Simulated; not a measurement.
# CoCN (R3m): band structure with PBEsol

Aim: the band structure of CoCN with PBEsol.

All numbers are computed with an electronic-structure code; they aren't measurements. Logs are shortened: lines on timing, memory, paths and dates and some standing lists are left out, and cuts for length are marked.

## Step 1: Starting point

Symmetry: R3m, No. 160, trigonal system. The conventional cell has a = 2.804 Å, b = 2.804 Å, c = 10.821 Å, α = 90.00°, β = 90.00°, γ = 120.00°. Co (site symmetry 3m) has 3 N at 1.99 Å and 3 C at 2.00 Å as nearest neighbours. N (site symmetry 3m) has 1 C at 1.27 Å as nearest neighbours. Around C (site symmetry 3m) lie 1 N at 1.27 Å.

The cell comes from a database or a generator and needn't be the stable form of this composition.

## Step 2: Band structure, PBEsol, collinear spin, ferromagnetic start

Contents of input.yaml:

```yaml
crystal:
  lattice:
    - [1.40198823, 0.809438282, 3.6070378002]
    - [-1.40198823, 0.809438282, 3.6070378002]
    - [0.0, -1.618876564, 3.6070378002]
  atoms:
    - { symbol: Co, position: [0.002505, 0.002505, 0.002505], spin: 2.0 }
    - { symbol: "N", position: [0.561834, 0.561834, 0.561834] }
    - { symbol: C, position: [0.44487767, 0.44487767, 0.44487767] }
hamiltonian:
  xc: pbesol
  pseudopotentials: { kind: paw }
magnetization:
  spin_polarized: true
kpoints:
  mp_grid: { grid: [11, 11, 11] }
  band_path:
    path:
      - [[0.0, 0.0, 0.0], [0.5, 0.0, 0.0], [0.5, 0.2002384827, -0.2002384827]]
      - [[0.7997615173, 0.5, 0.2002384827], [0.5, 0.5, 0.5], [0.0, 0.0, 0.0], [0.3501192413, 0.0, -0.3501192413]]
      - [[0.6498807587, 0.3501192413, 0.0], [0.5, 0.5, 0.0], [0.6498807587, 0.6498807587, 0.2002384827], [0.5, 0.5, 0.5]]
      - [[0.5, 0.0, 0.0], [0.7997615173, 0.3501192413, 0.3501192413]]
    npoints: 14
scf:
  occupations: { method: fermi_dirac, width: 0.05 }
  n_extra_bands: 7
output:
  forces: true
  stress: true
  eigenvalues: true
  fatbands: true
```

Potentials or basis: built-in PAW.

The run is started by

```sh
dft run input.yaml --threads 2 --pin off --max-ram 5632MiB --backend cpu --events-out ev --progress --plain --runs-dir out
```

The program printed:

```text
Warning: RAYON_NUM_THREADS=2 ignored (pool sized by the plan → 2); use --threads N
scf.n_extra_bands = 7 over 13 filled bands (N_el = 26.0): the run solves 20 bands
Engine: dft, aarch64-unknown-linux-gnu
Pseudopotentials: kind: paw
Pseudopotential: Co, paw, valence charge 17, recommended cutoff 420 eV (normal), Co.paw
Pseudopotential: N, paw, valence charge 5, recommended cutoff 420 eV (normal), N.paw
Pseudopotential: C, paw, valence charge 4, recommended cutoff 420 eV (normal), C.paw
Functional definition: PBEsol
  exchange = pbesol_x
  correlation = pbesol_c
Crystal: 3 atoms, lattice volume = 24.560 Å³
Basis set: ecut = 420 eV, 499 PW (Γ), exchange–correlation on 54×54×54 points (8 copies of the dense FFT grid, shifted against one another)
Bands: 20, of which v1, the nominal top of the filled ones, is band 13 counted from 1 (12 counted from 0)
Symmetry: 6 space group operations
Space group: R3m (ITA 160), of the structure as read, at distance tolerance 2.9e-5 Å
Magnetic group: BNS 160.65 (UNI 1295), of the structure as read, at distance tolerance 2.9e-5 Å
k-points: 146 of 1331 (time reversal used)
Non-local potential: Co, projectors of the file, l = 0: 3, l = 1: 2, l = 2: 3, l = 3: 1
Non-local potential: N, projectors of the file, l = 0: 2, l = 1: 2, l = 2: 1
Non-local potential: C, projectors of the file, l = 0: 2, l = 1: 2, l = 2: 1
PAW form: soft (Blöchl's): semilocal exchange-correlation on the pseudo side does not see the compensation charge
PAW frozen core: Co, regenerated for the run's functional, and the local potential with it (the file was generated under x = pbe(κ = 0.804, μ = 0.2195149727645171), c = pbe(β = 0.06672455060314922))
PAW frozen core: N, regenerated for the run's functional, and the local potential with it (the file was generated under x = pbe(κ = 0.804, μ = 0.2195149727645171), c = pbe(β = 0.06672455060314922))
PAW frozen core: C, regenerated for the run's functional, and the local potential with it (the file was generated under x = pbe(κ = 0.804, μ = 0.2195149727645171), c = pbe(β = 0.06672455060314922))
PAW one-centre angular grid: Co, 590 points (default); XC on 64 Gauss nodes
PAW one-centre angular grid: N, 110 points (default); XC on 64 Gauss nodes
PAW one-centre angular grid: C, 110 points (default); XC on 64 Gauss nodes
Initial density: superposition of atomic densities (chi_scale 0.1, normalization cell, long waves kept (reshape's long-wave potential 0.02 eV rms))
Starting moments: Σ|m| = 2 μB on 1 of 3 sites
Initial wavefunctions: pseudopotential atomic-orbital guess
Functional: x = pbesol(κ = 0.804, μ = 0.12345679012345678), c = pbesol(β = 0.046)
SCF iter   1: F=—  HF=-5716.661832 eV  |F-HF|=—  |Δ(HF+E_count)|=         —  Δρ=1.04e-1 (↑1.04e-1 ↓8.49e-2)  dr2=1.72e0  dr2_m=1.51e0  M=1.000 μB ∫|m|=1.039 μB  β_m=0.30  ethr=3.10e-3  ⟨swp⟩=5.7  Hψ=25274  notcnv=0  defer=48
Mixer restart at iter 1: flushing history
preconditioner: auto → none  [metal: Δε(μ)=0.002 eV  Ē_g=14.354 eV  σ=0.050 eV  W_gap=0.01  n_scr=8 (ndim 8)  ℏωp=31.8 eV  f_vac=0.000  D(μ)=2.72/eV (n_scr^D=28)  sad-step TF]
SCF iter   2: F=—  HF=-5716.624161 eV  |F-HF|=—  |Δ(HF+E_count)|=   3.77e-2  Δρ=1.06e-1 (↑8.64e-2 ↓1.06e-1)  dr2=1.11e0  dr2_m=1.82e0  M=0.671 μB ∫|m|=0.710 μB  β_m=0.65  ethr=3.10e-3  ⟨swp⟩=2.0  Hψ=9242  notcnv=0  defer=225
SCF iter   3: F=—  HF=-5717.487505 eV  |F-HF|=—  |Δ(HF+E_count)|=   8.63e-1  Δρ=9.75e-2 (↑9.75e-2 ↓6.45e-2)  dr2=8.20e-1  dr2_m=1.33e0  M=0.225 μB ∫|m|=0.291 μB  β_m=0.82  ethr=3.10e-3  ⟨swp⟩=3.0  Hψ=11309  notcnv=0  defer=464
SCF iter   4: F=—  HF=-5717.860860 eV  |F-HF|=—  |Δ(HF+E_count)|=   3.73e-1  Δρ=9.52e-2 (↑4.50e-2 ↓9.52e-2)  dr2=3.80e0  dr2_m=3.67e-1  M=0.052 μB ∫|m|=0.089 μB  β_m=0.82  ethr=3.10e-3  ⟨swp⟩=3.2  Hψ=12963  notcnv=0  defer=480
SCF iter   5: F=—  HF=-5717.542344 eV  |F-HF|=—  |Δ(HF+E_count)|=   3.19e-1  Δρ=2.85e-2 (↑2.85e-2 ↓2.55e-2)  dr2=6.63e-1  dr2_m=2.76e-2  M=-0.014 μB ∫|m|=0.017 μB  β_m=0.67  ethr=3.10e-3  ⟨swp⟩=2.8  Hψ=12626  notcnv=0  defer=466
SCF iter   6: F=—  HF=-5717.390712 eV  |F-HF|=—  |Δ(HF+E_count)|=   1.52e-1  Δρ=6.18e-3 (↑6.18e-3 ↓3.54e-3)  dr2=4.26e-3  dr2_m=4.34e-3  M=0.005 μB ∫|m|=0.018 μB  β_m=0.71  ethr=2.55e-3  ⟨swp⟩=2.0  Hψ=9623  notcnv=0  defer=476
SCF iter   7: F=—  HF=-5717.389763 eV  |F-HF|=—  |Δ(HF+E_count)|=   9.49e-4  Δρ=6.77e-4 (↑5.56e-4 ↓6.77e-4)  dr2=2.71e-4  dr2_m=2.54e-5  M=-0.001 μB ∫|m|=0.004 μB  β_m=0.70  ethr=1.64e-5  ⟨swp⟩=2.1  Hψ=8369  notcnv=0  defer=476
SCF iter   8: F=—  HF=-5717.389765 eV  |F-HF|=—  |Δ(HF+E_count)|=   2.12e-6  Δρ=4.57e-4 (↑2.34e-4 ↓4.57e-4)  dr2=4.87e-5  dr2_m=1.16e-5  M=-0.000 μB ∫|m|=0.002 μB  β_m=0.72  ethr=1.04e-6  ⟨swp⟩=2.2  Hψ=8324  notcnv=0  defer=476
SCF iter   9: F=—  HF=-5717.389781 eV  |F-HF|=—  |Δ(HF+E_count)|=   1.55e-5  Δρ=8.05e-5 (↑8.05e-5 ↓6.28e-5)  dr2=6.21e-7  dr2_m=1.03e-6  M=0.000 μB ∫|m|=0.001 μB  β_m=0.86  ethr=1.87e-7  ⟨swp⟩=2.4  Hψ=7993  notcnv=0  defer=476
SCF iter  10: F=—  HF=-5717.389782 eV  |F-HF|=—  |Δ(HF+E_count)|=   1.49e-6  Δρ=2.41e-5 (↑2.12e-5 ↓2.41e-5)  dr2=2.53e-7  dr2_m=4.56e-8  M=-0.000 μB ∫|m|=0.000 μB  β_m=0.93  ethr=2.39e-9  ⟨swp⟩=2.0  Hψ=9092  notcnv=0  defer=476
SCF iter  11: F=—  HF=-5717.389782 eV  |F-HF|=—  |Δ(HF+E_count)|=   9.49e-8  Δρ=8.64e-6 (↑8.64e-6 ↓6.43e-6)  dr2=3.92e-8  dr2_m=7.26e-9  M=-0.000 μB ∫|m|=0.000 μB  β_m=0.80  ethr=9.73e-10  ⟨swp⟩=2.3  Hψ=8304  notcnv=0  defer=476
SCF iter  12: F=—  HF=-5717.389782 eV  |F-HF|=—  |Δ(HF+E_count)|=   8.87e-9  Δρ=2.62e-6 (↑2.00e-6 ↓2.62e-6)  dr2=2.15e-9  dr2_m=6.07e-10  M=0.000 μB ∫|m|=0.000 μB  β_m=0.80  ethr=1.51e-10  ⟨swp⟩=2.5  Hψ=8018  notcnv=0  defer=476
SCF iter  13: F=—  HF=-5717.389782 eV  |F-HF|=—  |Δ(HF+E_count)|=  2.82e-11  Δρ=1.37e-6 (↑1.37e-6 ↓7.26e-7)  dr2=7.62e-10  dr2_m=6.39e-11  M=0.000 μB ∫|m|=0.000 μB  β_m=0.76  ethr=8.25e-12  ⟨swp⟩=2.3  Hψ=8534  notcnv=0  defer=476
SCF iter  14: F=-5717.389782 eV  HF=-5717.389782 eV  |F-HF|=8.73e-11  |Δ(HF+E_count)|=  6.73e-11  Δρ=5.18e-7 (↑1.49e-7 ↓5.18e-7)  dr2=1.05e-10  dr2_m=1.44e-11  M=-0.000 μB ∫|m|=0.000 μB  ethr=2.93e-12  ⟨swp⟩=6.5  Hψ=20747  notcnv=0
SCF 1 converged in 14 iterations: F = -5717.389782 eV  dr2 = 1.05e-10
WARN: the starting moments were not kept: the SCF closed with an absolute magnetisation of 3.4e-6 μB, where they sum to 2 μB in size (1 site). That is at most 0.1 of that sum. Measured as dr2_m measures the in/out step, that magnetisation stands 6.2e-12 eV from none, at or under the dr2_threshold of 1.0e-7 eV: it is no larger than a step whose dr2_m would equal this threshold. The system may hold no moment; this SCF shows only that its start led to no more than that. To try another start: raise the starting moments (crystal.atoms[].spin, magnetization.per_species, magnetization.initial_magnetization, or on a non-collinear deck that types none of these the spinor_matrix: blocks that start its atoms; where the total moment is fixed, keep their sum and leave initial_magnetization as it is; typed ones take the place of any that the run laid by itself, positive ones on a crystal's lanthanoids without a Hubbard term where scf.initial_density.shell_occupations: [] is typed) or, if the notice of its spin-set hold's release reads "site moments contracting" or "site moments show no strong build", lengthen the hold (scf.mixing.spin_hold: { on: { confirm: 4 } }). Each may lead to a state that holds a moment. A second SCF, from the converged charge density, with the starting moments and any scf.initial_density.shell_occupations laid on it anew, would have followed, and was not run: the deck does not ask for one (magnetization.retry_lost_moments is false, the default). To let it run, set magnetization.retry_lost_moments: true and run the deck again, where that key's refused combinations let it; where memory then withholds it, that run's warning says so.
NSCF: frozen V_eff on 130 k-points
SCF converged after 14 iterations
Magnetization: -0.0000 μB (13.0000 up, 13.0000 down)
Absolute magnetization: 0.0000 μB (∫|ρ↑−ρ↓|, with the PAW one-centre terms)
Spin contamination: 0.0000 ħ² per cell (⟨S²⟩ above its minimum at these occupations)
Per-site moments (μB) at R_I (Å): [(-8.451139627789872e-7, 0.8218873767770645), (9.049477734890988e-7, 0.522059055312298), (-3.3987806150915495e-7, 0.522059055312298)]
Free energy (F): -5717.389782 eV
Harris-Foulkes:  -5717.389782 eV  (|F-HF|=8.73e-11)
Internal energy: -5717.381416 eV  (E = F + TS)
E sigma→0 (E₀):  -5717.385599 eV
Entropy (-TS):   -0.008366 eV (-2.789 meV/atom)
Fermi energy:    13.597601 eV
--- Per-component energies (eV) ---
  E_band       = -291.847878
  E_kinetic    = 670.886282
  E_local      = -3709.562098  (includes V_loc(G=0)·N_el)
  E_nonlocal   = 529.464116
  E_hartree    = 1532.546942
  E_xc         = -263.352469
  E_vxc        = -337.759867  (∫ρ·V_xc dr)
  E_paw        = -1698.834670  (= ΣΔE_a)
  E_vpaw       = -509.970518  (= ΣTr[D̂ρ^β])
  E_aug_tail   = 0.000175  (compensation charges beyond the density's cutoff)
  E_ewald      = -2778.767313
  E_core_change = 0.237619  (= ΣΔE_core)
  E_smearing   = -0.008366  (= −TS)
  E_closure    = 0.000000  (closes the sum)
  Σ components = -5717.389782   (vs F -5717.389782, Δ=0.00e0)
--- Forces (eV/Å), atoms counted from 1 ---
  atom   1  Co    -0.00000000     0.00000000    -0.06139318
  atom   2  N      0.00000000    -0.00000000     0.28437856
  atom   3  C     -0.00000000     0.00000000    -0.22298927
  max |Σ_I F_I| component: 3.89e-6 eV/Å
--- Stress (GPa, compression-positive) ---
      -10.377609       0.000000       0.000000
        0.000000     -10.377609      -0.000000
        0.000000      -0.000000      -9.390625
  P = ⅓ Tr σ = -10.0486 GPa (-100.486 kbar)
--- Band table (eV; the first three rows and the last of 292) ---
  k-point 0 ↑: bands = ["-81.3263", "-44.7687", "-44.7687", "-44.6661", "-5.9149", "4.2583", "5.1099", "10.1231", "10.1231", "11.3729", "11.3729", "12.1375", "12.1711", "12.1711", "20.0645", "20.0645", "23.6054", "24.3916", "27.8998", "32.2170"]
  k-point 1 ↑: bands = ["-81.3256", "-44.7749", "-44.7702", "-44.6653", "-5.8067", "4.2187", "5.2198", "9.9714", "9.9879", "10.8104", "11.2402", "12.1433", "12.5259", "12.6447", "19.5992", "19.7921", "23.8698", "24.9577", "27.7501", "30.2327"]
  k-point 2 ↑: bands = ["-81.3239", "-44.7915", "-44.7743", "-44.6629", "-5.5021", "4.1336", "5.4779", "9.0464", "9.5614", "10.6690", "11.3683", "12.1807", "13.0841", "13.1359", "18.5694", "19.0666", "24.4803", "25.9513", "27.4402", "28.3506"]
  k-point 145 ↓: bands = ["-81.3255", "-44.7749", "-44.7702", "-44.6668", "-5.3352", "1.0954", "8.4471", "8.7520", "9.3486", "11.6052", "12.0771", "12.1296", "14.2366", "14.2860", "18.0584", "18.2639", "21.1373", "25.6910", "28.5260", "29.2714"]
```

Wall time 20 s (2 threads of Arm Neoverse V2, shared host); peak memory 0.44 GiB.

What came out:

| Property | Result |
| --- | --- |
| Free energy | -5717.3898 eV |
| Pressure | -10.0 GPa |
| Largest force | 0.284 eV/Å |
| Band gap on the k mesh | none (metal or under the smearing width) |
| Net moment | 0.00 μB per cell |
| Absolute moment | 0.00 μB per cell |

Forces on the atoms (eV/Å):
```
Co   0.000  0.000 -0.061
N    0.000  0.000  0.284
C    0.000  0.000 -0.223
```

Levels at the corners of the path, in eV from the Fermi level:
Spin up:
```tsv
point	band 11	band 12	band 13	band 14	band 15	band 16
Γ	-2.22	-1.46	-1.43	-1.43	6.47	6.47
L	-0.72	-0.50	0.08	0.68	1.73	2.62
B1	-2.11	-0.96	-0.36	0.37	2.62	3.95
B	-2.11	-0.96	-0.36	0.37	2.62	3.95
Z	-1.44	-1.44	0.77	0.77	4.66	4.66
Γ	-2.22	-1.46	-1.43	-1.43	6.47	6.47
X	-1.98	-0.78	-0.42	0.11	2.88	3.51
Q	-1.98	-0.78	-0.42	0.11	2.88	3.51
F	-2.56	-1.68	-0.71	0.44	3.27	6.23
P1	-1.64	-1.62	-0.71	0.36	3.03	5.37
Z	-1.44	-1.44	0.77	0.77	4.66	4.66
L	-0.72	-0.50	0.08	0.68	1.73	2.62
P	-1.64	-1.62	-0.71	0.36	3.03	5.37
```
Spin down:
```tsv
point	band 11	band 12	band 13	band 14	band 15	band 16
Γ	-2.22	-1.46	-1.43	-1.43	6.47	6.47
L	-0.72	-0.50	0.08	0.68	1.73	2.62
B1	-2.11	-0.96	-0.36	0.37	2.62	3.95
B	-2.11	-0.96	-0.36	0.37	2.62	3.95
Z	-1.44	-1.44	0.77	0.77	4.66	4.66
Γ	-2.22	-1.46	-1.43	-1.43	6.47	6.47
X	-1.98	-0.78	-0.42	0.11	2.88	3.51
Q	-1.98	-0.78	-0.42	0.11	2.88	3.51
F	-2.56	-1.68	-0.71	0.44	3.27	6.23
P1	-1.64	-1.62	-0.71	0.36	3.03	5.37
Z	-1.44	-1.44	0.77	0.77	4.66	4.66
L	-0.72	-0.50	0.08	0.68	1.73	2.62
P	-1.64	-1.62	-0.71	0.36	3.03	5.37
```

Caveat: the starting moments collapsed, and a magnetic state may lie lower; the pressure holds a Pulay correction of +0.7 GPa for the finite cutoff; the PAW data sets come from PBE, with cores solved anew for the run's functional, which leaves a small shift of forces and pressure; the starting moments weren't kept. With open d or f shells a metallic result of PBEsol can be an artefact of self-interaction; +U or a hybrid may open a gap.
